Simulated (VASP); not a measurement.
The system is HgS.

```xyz
2
Lattice="0.0000 2.9259 2.9259 2.9259 0.0000 2.9259 2.9259 2.9259 0.0000" Properties=species:S:1:pos:R:3 pbc="T T T"
Hg    0.0000    0.0000    0.0000
S     4.3888    4.3888    4.3888
```

Measurements of this composition are mostly on another form, of space group No. 152.

```yaml
Program: VASP 6.6.1
Task: relaxation of cell and atoms
Functional: vdW-DF
Potentials_or_basis: VASP PAW PBE potentials, release 64 (Hg, S)
Cutoff: 600 eV
k_mesh: 8 × 8 × 8
Occupations: fermi-dirac, width 0.05 eV
Spin: no spin polarisation
```

At the start: pressure 8.1 GPa; volume 25.05 Å³/atom.

Q: Where does the relaxation end?

A: Over 4 steps the energy falls by 80.5 meV/atom and the volume is 28.72 Å³/atom (+14.7 %); space group F-43m (No. 216, to 0.05 Å).

The path:
| step | energy change (eV) | largest force (eV/Å) | pressure (GPa) | volume (Å³) |
| --- | --- | --- | --- | --- |
| 1 | 0.0000 | 0.0000 | 8.12 | 50.09 |
| 2 | -0.1476 | 0.0000 | -1.65 | 59.87 |
| 3 | -0.1611 | 0.0000 | 0.08 | 57.30 |
| 4 | -0.1611 | 0.0000 | -0.05 | 57.45 |

Final structure:
```yaml
crystal:
  lattice:
    - [0.00000, 3.06257, 3.06257]
    - [3.06257, 0.00000, 3.06257]
    - [3.06257, 3.06257, 0.00000]
  atoms:
    - { symbol: Hg, position: [0.00000, 0.00000, 0.00000] }
    - { symbol: S, position: [0.75000, 0.75000, 0.75000] }
```

Caveat: the PAW data sets were made with another functional, which shifts forces and pressure a little; the volume moved by +15 % from the deposited cell, more than functionals usually miss.

Cost: the vdW-DF cell relaxation behind this (2 atoms in its input) needed 4.4 min of wall time on one MPI rank of Intel Xeon 6975P-C (Granite Rapids). Launch command: `mpirun -np 1 vasp_std > vasp.out`. The host was shared with other jobs.
